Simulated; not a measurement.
# ZrO2 (P4_2/nmc): a single-point run

Wanted: a converged single-point run for ZrO2 (P4_2/nmc), and a check of what comes out. The structure is shown as the input types it.

Program: an electronic-structure code. Level of theory: DFT PBE, spin-orbit coupling, plane waves, PAW. These are calculated values, not measurements.

1 further run of the same task is left out (it didn't finish). Runs told in other sessions of the task aren't counted.

### 1 The starting structure

The structure is tetragonal, space group P4_2/nmc (No. 137). The conventional cell has a = 3.621 Å, b = 3.621 Å, c = 5.283 Å, α = 90.00°, β = 90.00°, γ = 90.00°. Zr (site symmetry -4m2) is surrounded by 4 O at 2.08 Å. O (site symmetry 2mm) has 2 Zr at 2.08 Å in its first shell of neighbours.

Coordinates:

```xyz
6
Lattice="3.6208 0.0000 0.0000 0.0000 3.6208 0.0000 0.0000 0.0000 5.2832" Properties=species:S:1:pos:R:3 pbc="T T T"
Zr    0.0000    0.0000    0.0000
Zr    1.8104    1.8104    2.6416
O     0.0000    1.8104    1.0187
O     0.0000    1.8104    3.6602
O     1.8104    0.0000    1.6229
O     1.8104    0.0000    4.2645
```

### 2 The run

input.yaml reads:

```yaml
crystal:
  lattice:
    - [3.6208211003, 0.0, 0.0]
    - [0.0, 3.6208211003, 0.0]
    - [0.0, 0.0, 5.2831522578]
  atoms:
    - { symbol: Zr, position: [0.0, 0.0, 0.0] }
    - { symbol: Zr, position: [0.5, 0.5, 0.5] }
    - { symbol: O, position: [0.0, 0.5, 0.1928116375] }
    - { symbol: O, position: [0.0, 0.5, 0.6928116375] }
    - { symbol: O, position: [0.5, 0.0, 0.3071883625] }
    - { symbol: O, position: [0.5, 0.0, 0.8071883625] }
basis:
  ecutwfc: 420
  ecutrho_ratio: 1
kpoints:
  mp_grid: { grid: [6, 6, 4] }
hamiltonian:
  xc: pbe
scf:
  occupations: { method: gaussian, width: 0.05 }
  max_iter: 60
output:
  forces: true
  stress: true
magnetization:
  noncollinear: true
  spin_orbit: true
```

Launch:

```bash
> dft run input.yaml --threads 4 --pin off --max-ram 7168MiB --backend cpu --events-out ev --progress --plain --runs-dir out
```

**Question.** How will this run end, and is anything wrong with its input?

The run converged and reported no error, with warnings (cutoff below recommended). Its log warns: «basis.ecutrho_ratio = 1 (ecutrho = 420 eV) is below the records' recommended 1680 eV»

Look at the input: basis.ecutrho_ratio is 1. The density cutoff must be at least four times the energy cutoff of the waves.

The test: set basis.ecutrho_ratio to 4.

Time and hardware: of two timed runs behind this (inputs of 6 atoms), the shorter needed 7.4 s of wall time and the longer 71 s, on 4 threads of Arm Neoverse V2. The hosts were shared, so the times are rough. The program was a development build.
